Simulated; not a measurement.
## YZn: electron density at the nuclei under pressure

```
Y Zn
1.0
     3.56237    0.00000    0.00000
     0.00000    3.56237    0.00000
     0.00000    0.00000    3.56237
Y Zn
1 1
Direct
  0.00000 0.00000 0.00000
  0.50000 0.50000 0.50000
```

Atoms are numbered in the order listed.

The conventional cell has a = 3.562 Å, b = 3.562 Å, c = 3.562 Å, α = 90.00°, β = 90.00°, γ = 90.00°. Y (atom 1) has 8 Zn at 3.09 Å as nearest neighbours. Zn (atom 2) has 8 Y at 3.09 Å as nearest neighbours.

Structure from Materials Project entry mp-2516 (possibly hypothetical), not relaxed further.

Spin polarisation is left out, and whether a magnetic state lies lower isn't shown here.

All numbers below come from an electronic-structure code, DFT, PBEsol, all-electron PAW with datasets made for the crystal, scalar-relativistic.

The runs use a Γ-centred 10×10×10 k mesh, Fermi–Dirac smearing of 0.05 eV, cutoff 240 eV (chosen by the program for this cell), no spin polarisation.

The contact density is the mean electron density over the nuclear volume; its changes set Mössbauer isomer shifts. Changes below are taken from the unscaled cell, where it is 443222 e/Å³ at Y1, 166362 e/Å³ at Zn2.

The datasets are made afresh for each cell, so very small changes are uncertain.

**Question.** Does compression raise or lower the contact density at Y1?

**Answer.** It raises it, by 0.99 e/Å³ over the whole range.

**Question.** Tabulate the changes with volume.

**Answer.** 
| V/V(cell) | P (GPa) | Δρ(0) Y1 (e/Å³) | Δρ(0) Zn2 (e/Å³) |
| --- | --- | --- | --- |
| 0.9600 | 0.4 | 0.54 | 1.12 |
| 1.0000 | -2.2 | 0.00 | 0.00 |
| 1.0400 | -4.3 | -0.45 | -0.96 |

Run times: 3 timed runs behind this (inputs of 2 atoms) took 13 to 21 s of wall time each, on one thread of Arm Neoverse N1. Launch command: `dft run input.yaml --threads 1 --pin off --max-ram 2048MiB --backend cpu --events-out ev --progress --plain --runs-dir out`. The hosts were shared, and the program was a development build.
